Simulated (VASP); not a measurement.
# TiH: equation of state with PBE

TiH:

```
Ti H
1.0
     2.94749    0.00000    0.00000
     0.00000    2.94749    0.00000
     0.00000    0.00000    4.56814
Ti H
2 2
Direct
  0.00000 0.50000 0.00000
  0.50000 0.00000 0.50000
  0.00000 0.00000 0.75000
  0.00000 0.00000 0.25000
```

The cell comes from a database or a generator and needn't be the stable form of this composition.

```json
{"Program": "VASP 6.6.1", "Task": "equation of state", "Functional": "PBE", "Potentials or basis": "VASP PAW PBE potentials, release 64 (Ti_sv, H)", "Cutoff": "520 eV", "k mesh": "9 × 9 × 6", "Occupations": "fermi-dirac, width 0.05 eV", "Spin": "no spin polarisation"}
```

* Equilibrium volume: 10.01 Å³/atom
* Bulk modulus at fixed shape and positions: 127 GPa
* Pressure derivative of the bulk modulus: 3.9

Energy against volume, from the lowest point:
| volume (Å³/atom) | energy (meV/atom) |
| --- | --- |
| 9.326 | 20.59 |
| 9.525 | 9.89 |
| 9.723 | 3.14 |
| 9.922 | 0.00 |
| 10.120 | 0.12 |
| 10.319 | 3.21 |
| 10.517 | 8.98 |

All runs of the series together: 3.1 min on 1 thread of Intel(R) Xeon(R) 6975P-C (Granite Rapids), on a shared host.

Caveat: the cell was scaled at fixed shape and fractional positions, which overstates the stiffness of a crystal with free parameters, most of all of layers and chains.
